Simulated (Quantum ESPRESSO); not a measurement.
# MgCo3C (Pm-3m) in Quantum ESPRESSO: convergence with density cutoff

Aim: find how far density cutoff must go before the results for MgCo3C settle, at PBE. This setting moves, with any that are tied to it; all else stays.

Program: Quantum ESPRESSO 7.5. These are calculated values, not measurements. Logs are shortened: lines on timing, memory, paths and dates and some standing lists are left out, and cuts for length are marked.

### 1 Starting point

It takes space group Pm-3m (No. 221, cubic). The conventional cell has a = 3.762 Å, b = 3.762 Å, c = 3.762 Å, α = 90.00°, β = 90.00°, γ = 90.00°. Co (site symmetry 4/mmm) has 2 C at 1.88 Å as nearest neighbours. Around Mg (site symmetry m-3m) lie 12 Co at 2.66 Å. Around C (site symmetry m-3m) lie 6 Co at 1.88 Å.

The cell comes from a database or a generator and needn't be the stable form of this composition.

### 2 With density cutoff 144 Ry

File pw.in:

```
&CONTROL
  calculation = 'scf'
  prefix = 'pwscf'
  outdir = './tmp'
  pseudo_dir = './pseudo'
  tprnfor = .true.
  tstress = .true.
  disk_io = 'nowf'
/
&SYSTEM
  ibrav = 0
  nat = 5
  ntyp = 3
  ecutwfc = 36
  ecutrho = 144
  nbnd = 46
  occupations = 'smearing'
  smearing = 'mv'
  degauss = 0.00999582
  nspin = 2
  starting_magnetization(1) = 0.1176
  starting_magnetization(2) = 0
  starting_magnetization(3) = 0
/
&ELECTRONS
  conv_thr = 1d-09
  electron_maxstep = 120
  mixing_beta = 0.3
/
ATOMIC_SPECIES
Co    58.9332 Co.GGA_PBE-JTH.UPF
Mg    24.3050 Mg.GGA_PBE-JTH.UPF
C     12.0110 C.GGA_PBE-JTH.UPF
CELL_PARAMETERS angstrom
   3.7623902900    0.0000000000    0.0000000000
   0.0000000000    3.7623902900    0.0000000000
   0.0000000000    0.0000000000    3.7623902900
ATOMIC_POSITIONS crystal
Co     0.5000000000    0.5000000000    0.0000000000
Co     0.5000000000    0.0000000000    0.5000000000
Co     0.0000000000    0.5000000000    0.5000000000
Mg     0.0000000000    0.0000000000    0.0000000000
C      0.5000000000    0.5000000000    0.5000000000
K_POINTS automatic
7 7 7 0 0 0
```

Potentials or basis: JTH 2.0 PBE.

Command:

```
$ OMP_NUM_THREADS=1 pw.x -in pw.in > pw.out
```

pw.out:

```text
This program is part of the open-source Quantum ESPRESSO suite
     for quantum simulation of materials; please cite
         "P. Giannozzi et al., J. Phys.:Condens. Matter 21 395502 (2009);
         "P. Giannozzi et al., J. Phys.:Condens. Matter 29 465901 (2017);
         "P. Giannozzi et al., J. Chem. Phys. 152 154105 (2020);
     in publications or presentations arising from this work. More details at

     file Co.GGA_PBE-JTH.UPF: wavefunction(s)  3P 0P 3D 0D renormalized
     file Mg.GGA_PBE-JTH.UPF: wavefunction(s)  3P renormalized
     file C.GGA_PBE-JTH.UPF: wavefunction(s)  0S 2P 0P renormalized
     Message from routine setup:
     using ibrav=0 with symmetry is DISCOURAGED, use correct ibrav instead

     G-vector sticks info
     --------------------
     sticks:   dense  smooth     PW     G-vecs:    dense   smooth      PW
     Sum         577     577    177                10443    10443    1791

     Using Slab Decomposition

     bravais-lattice index     =            0
     lattice parameter (alat)  =       7.1099  a.u.
     unit-cell volume          =     359.4083 (a.u.)^3
     number of atoms/cell      =            5
     number of atomic types    =            3
     number of electrons       =        65.00
     number of Kohn-Sham states=           46
     kinetic-energy cutoff     =      36.0000  Ry
     charge density cutoff     =     144.0000  Ry
     scf convergence threshold =      1.0E-09
     mixing beta               =       0.3000
     number of iterations used =            8  plain     mixing
     Exchange-correlation= SLA PW PBX PBC
                           (   1   4   3   4   0   0   0)

     celldm(1)=   7.109887  celldm(2)=   0.000000  celldm(3)=   0.000000
     celldm(4)=   0.000000  celldm(5)=   0.000000  celldm(6)=   0.000000
[... 298 lines left out ...]
     2.5233   9.9513  12.8695  12.8695  12.8695  12.9499  12.9499  12.9499
    13.1519  13.1519  15.0192  15.0192  15.2832  15.2832  15.2832  15.9699
    15.9699  15.9699  16.0965  20.4835  21.8643  21.8643  21.8643  22.1375
    22.1375  28.7004  28.7004  28.7004  30.5469  30.5469
[... 165 lines left out ...]
   -78.8589 -78.8577 -78.8577 -58.3874 -42.6584 -42.5027 -42.5027 -41.9996
   -41.9996 -41.9995 -41.9100 -41.9100 -41.9099 -25.1426 -25.1426 -25.1425
     5.0338   9.2255   9.2255   9.2952  12.4849  13.9167  14.0918  14.0918
    14.2674  14.2674  14.3523  14.9676  14.9676  15.2084  15.6735  15.6735
    15.9422  16.4219  16.4219  18.3309  18.3309  18.6233  22.0283  25.9004
    26.2615  26.2615  30.1466  33.0526  33.0526  34.3275

 ------ SPIN DOWN ----------

          k = 0.0000 0.0000 0.0000 (  1357 PWs)   bands (ev):

   -78.3566 -78.3321 -78.3321 -58.3961 -42.1477 -42.1477 -42.1477 -41.4083
   -41.4083 -41.4083 -41.3945 -41.3945 -41.3945 -25.1505 -25.1505 -25.1505
     2.4923   9.9630  12.9007  12.9007  12.9007  13.2268  13.2268  13.2268
    13.5865  13.5865  15.3370  15.3370  15.5358  15.5358  15.5358  16.4918
    16.4918  16.4918  16.8722  20.6679  21.7898  21.7898  21.7898  22.3974
    22.3974  28.7300  28.7300  28.7300  30.5951  30.5951
[... 165 lines left out ...]
   -78.3410 -78.3398 -78.3398 -58.3959 -42.2482 -42.0889 -42.0889 -41.4497
   -41.4497 -41.4497 -41.3577 -41.3577 -41.3576 -25.1523 -25.1523 -25.1523
     4.9761   9.3082   9.3082   9.3727  12.5644  14.1134  14.3521  14.3521
    14.8035  14.8035  14.9070  15.1243  15.1243  15.3060  15.9430  15.9430
    16.5938  16.8733  16.8733  18.6452  18.6452  18.8924  22.0849  25.9316
    26.2925  26.2925  30.1097  32.9818  32.9818  34.2926

     the Fermi energy is    16.2012 ev

!    total energy              =   -1290.03215263 Ry
     total all-electron energy =     -1290.032153 Ry
     estimated scf accuracy    <          2.3E-10 Ry
     smearing contrib. (-TS)   =       0.00070706 Ry
     internal energy E=F+TS    =   -1290.03285968 Ry

     The total energy is F=E-TS. E is the sum of the following terms:
     one-electron contribution =    -592.78289030 Ry
     hartree contribution      =     266.78327756 Ry
     xc contribution           =    -101.98244565 Ry
     ewald contribution        =    -632.44645647 Ry
     one-center paw contrib.   =    -229.60434482 Ry

     total magnetization       =     1.12 Bohr mag/cell
     absolute magnetization    =     1.47 Bohr mag/cell

     convergence has been achieved in  18 iterations

     Forces acting on atoms (cartesian axes, Ry/au):

     atom    1 type  1   force =     0.00000000    0.00000000    0.00000000
     atom    2 type  1   force =     0.00000000    0.00000000    0.00000000
     atom    3 type  1   force =     0.00000000    0.00000000    0.00000000
     atom    4 type  2   force =     0.00000000    0.00000000    0.00000000
     atom    5 type  3   force =     0.00000000    0.00000000    0.00000000

     Total force =     0.000000     Total SCF correction =     0.000000

     Computing stress (Cartesian axis) and pressure

          total   stress  (Ry/bohr**3)                   (kbar)     P=      -17.69
  -0.00012024   0.00000000   0.00000000          -17.69        0.00        0.00
   0.00000000  -0.00012024   0.00000000            0.00      -17.69        0.00
   0.00000000   0.00000000  -0.00012024            0.00        0.00      -17.69

=------------------------------------------------------------------------------=
   JOB DONE.
=------------------------------------------------------------------------------=
```

Run time: 95 s. Hardware: 1 thread of Arm Neoverse V1, shared host; peak memory 0.12 GiB.

What came out:

```yaml
Free_energy: -17551.7816 eV
Band_gap_on_the_k_mesh: none (metal or under the smearing width)
Net_moment: 1.12 μB per cell
Absolute_moment: 1.47 μB per cell
Site_moments: Co +0.41; Mg -0.02; C -0.04 μB
Valence_electrons_inside_the_program's_atomic_spheres: Co 14.13; Mg 8.77; C 2.88
```

### 3 With density cutoff 180 Ry

Changes to pw.in since step 2:

```diff
@@ -14,3 +14,3 @@
   ecutwfc = 36
-  ecutrho = 144
+  ecutrho = 180
   nbnd = 46
```

Potentials or basis: JTH 2.0 PBE.

Command:

```
$ OMP_NUM_THREADS=1 pw.x -in pw.in > pw.out
```

It took 98 s on 1 thread of Arm Neoverse V1, shared host; peak memory 0.14 GiB.

What came out:

* Free energy: -17551.7694 eV
* Band gap on the k mesh: none (metal or under the smearing width)
* Net moment: 1.12 μB per cell
* Absolute moment: 1.47 μB per cell
* Site moments: Co +0.41; Mg -0.02; C -0.04 μB
* Valence electrons inside the program's atomic spheres: Co 14.13; Mg 8.77; C 2.89

### 4 With density cutoff 216 Ry

Changes to pw.in since step 3:

```diff
@@ -14,3 +14,3 @@
   ecutwfc = 36
-  ecutrho = 180
+  ecutrho = 216
   nbnd = 46
```

Command:

```
$ OMP_NUM_THREADS=1 pw.x -in pw.in > pw.out
```

Run time: 100 s. Hardware: 1 thread of Arm Neoverse V1, shared host; peak memory 0.15 GiB.

Results:

* Free energy: -17551.7563 eV
* Band gap on the k mesh: none (metal or under the smearing width)
* Net moment: 1.12 μB per cell
* Absolute moment: 1.47 μB per cell
* Site moments: Co +0.41; Mg -0.02; C -0.04 μB
* Valence electrons inside the program's atomic spheres: Co 14.13; Mg 8.77; C 2.89

### 5 With density cutoff 252 Ry

Changes to pw.in since step 4:

```diff
@@ -14,3 +14,3 @@
   ecutwfc = 36
-  ecutrho = 216
+  ecutrho = 252
   nbnd = 46
```

Command:

```
$ OMP_NUM_THREADS=1 pw.x -in pw.in > pw.out
```

Wall time 1.7 min (1 thread of Arm Neoverse V1, shared host); peak memory 0.16 GiB.

Results:

```
Free energy                                           : -17551.7505 eV
Band gap on the k mesh                                : none (metal or under the smearing width)
Net moment                                            : 1.12 μB per cell
Absolute moment                                       : 1.47 μB per cell
Site moments                                          : Co +0.41; Mg -0.02; C -0.04 μB
Valence electrons inside the program's atomic spheres : Co 14.13; Mg 8.77; C 2.89
```

### 6 With density cutoff 288 Ry

Changes to pw.in since step 5:

```diff
@@ -14,3 +14,3 @@
   ecutwfc = 36
-  ecutrho = 252
+  ecutrho = 288
   nbnd = 46
```

Potentials or basis: JTH 2.0 PBE.

Command:

```
$ OMP_NUM_THREADS=1 pw.x -in pw.in > pw.out
```

It took 1.7 min on 1 thread of Arm Neoverse V1, shared host; peak memory 0.19 GiB.

It converged, with:

```yaml
Free_energy: -17551.7483 eV
Band_gap_on_the_k_mesh: none (metal or under the smearing width)
Net_moment: 1.12 μB per cell
Absolute_moment: 1.47 μB per cell
Site_moments: Co +0.41; Mg -0.02; C -0.04 μB
Valence_electrons_inside_the_program's_atomic_spheres: Co 14.13; Mg 8.77; C 2.89
```

### 7 With density cutoff 360 Ry

Changes to pw.in since step 6:

```diff
@@ -14,3 +14,3 @@
   ecutwfc = 36
-  ecutrho = 288
+  ecutrho = 360
   nbnd = 46
```

Command:

```
$ OMP_NUM_THREADS=1 pw.x -in pw.in > pw.out
```

Wall time 1.8 min (1 thread of Arm Neoverse V1, shared host); peak memory 0.24 GiB.

Results (log left out):

| Quantity | Value |
| --- | --- |
| Free energy | -17551.7380 eV |
| Band gap on the k mesh | none (metal or under the smearing width) |
| Net moment | 1.12 μB per cell |
| Absolute moment | 1.47 μB per cell |
| Site moments | Co +0.41; Mg -0.02; C -0.04 μB |
| Valence electrons inside the program's atomic spheres | Co 14.13; Mg 8.77; C 2.89 |

### 8 With density cutoff 432 Ry

Changes to pw.in since step 7:

```diff
@@ -14,3 +14,3 @@
   ecutwfc = 36
-  ecutrho = 360
+  ecutrho = 432
   nbnd = 46
```

Command:

```
$ OMP_NUM_THREADS=1 pw.x -in pw.in > pw.out
```

Run time: 1.9 min. Hardware: 1 thread of Arm Neoverse V1, shared host; peak memory 0.29 GiB.

It converged, with:

```
Free energy                                           : -17551.7321 eV
Band gap on the k mesh                                : none (metal or under the smearing width)
Net moment                                            : 1.12 μB per cell
Absolute moment                                       : 1.47 μB per cell
Site moments                                          : Co +0.41; Mg -0.02; C -0.04 μB
Valence electrons inside the program's atomic spheres : Co 14.13; Mg 8.77; C 2.89
```

### 9 With density cutoff 576 Ry

Changes to pw.in since step 8:

```diff
@@ -14,3 +14,3 @@
   ecutwfc = 36
-  ecutrho = 432
+  ecutrho = 576
   nbnd = 46
```

Potentials or basis: JTH 2.0 PBE.

Command:

```
$ OMP_NUM_THREADS=1 pw.x -in pw.in > pw.out
```

Run time: 2 min. Hardware: 1 thread of Arm Neoverse V1, shared host; peak memory 0.38 GiB.

It converged, with:

| Quantity | Value |
| --- | --- |
| Free energy | -17551.7323 eV |
| Band gap on the k mesh | none (metal or under the smearing width) |
| Net moment | 1.12 μB per cell |
| Absolute moment | 1.47 μB per cell |
| Site moments | Co +0.41; Mg -0.02; C -0.04 μB |
| Valence electrons inside the program's atomic spheres | Co 14.13; Mg 8.77; C 2.89 |

### 10 Summary

```csv
density cutoff,"energy less the tightest run, at zero smearing (meV/atom)",SCF cycles,CPU time (s),peak memory (GiB)
144 Ry,-9.85,18,95,0.12
180 Ry,-7.42,18,98,0.14
216 Ry,-4.80,18,100,0.15
252 Ry,-3.64,18,100,0.16
288 Ry,-3.19,18,100,0.19
360 Ry,-1.13,18,110,0.24
432 Ry,0.05,18,110,0.29
576 Ry,0.00,18,120,0.38
```

Against the tightest run, the energy stays within 1 meV/atom from 432 Ry on. The tightest run that finished is the yardstick and may itself not be fully converged.

Caveats: the cutoff is low for these files, which shifts pressure and relaxed volume.
